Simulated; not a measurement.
Cs₂O, space group R-3m, a conversion between chain and input file

Run with an electronic-structure code, Python API.

The script, `convert.py`:
```python
# -*- coding: utf-8 -*-
"""Write the input file for Cs2O without running it."""

import dft as az
from pymatgen.core import Lattice, Structure
from pymatgen.io.ase import AseAtomsAdaptor

pmg_structure = Structure(
    Lattice([[2.128, 1.2286, 6.33], [-2.128, 1.2286, 6.33], [0.0, -2.4572, 6.33]]),
    ["Cs", "Cs", "O"],
    [
        [0.256, 0.256, 0.256],
        [0.744, 0.744, 0.744],
        [0.0, 0.0, 0.0],
    ],
)
system = az.Crystal.from_ase(AseAtomsAdaptor.get_atoms(pmg_structure))

calc = system.calculation()
calc = calc.functional("r2scan")
calc = calc.basis(550)
calc = calc.kpoints(4)
calc = calc.occupations(az.OccupationsMethod.FIXED)
text = calc.to_yaml()
print(text)
print("sections:", sorted(calc.input().to_dict()))
```

`python convert.py` gives:
```text
crystal:
  lattice:
    - [2.128, 1.2286, 6.33]
    - [-2.128, 1.2286, 6.33]
    - [0.0, -2.4572, 6.33]
  atoms:
    - { symbol: Cs, position: [0.256, 0.256, 0.256] }
    - { symbol: Cs, position: [0.744, 0.744, 0.744] }
    - { symbol: O, position: [0.0, 0.0, 0.0] }
basis:
  ecutwfc: 550.0
kpoints:
  mp_grid:
    grid: [4, 4, 4]
hamiltonian:
  xc: r2scan
scf:
  occupations:
    method: fixed

sections: ['basis', 'crystal', 'hamiltonian', 'kpoints', 'scf']
```

The input is only written out: it wasn't run, and its settings aren't tested. Fixed occupations are right only where the crystal has a gap.

(A comment or docstring line of the script was reworded after the run, the code is as it ran.)

Cost: the run behind this (3 atoms in its input) took 1.1 s of wall time on one thread of Arm Neoverse V1. The host was shared, so the time is rough. The program was a development build.
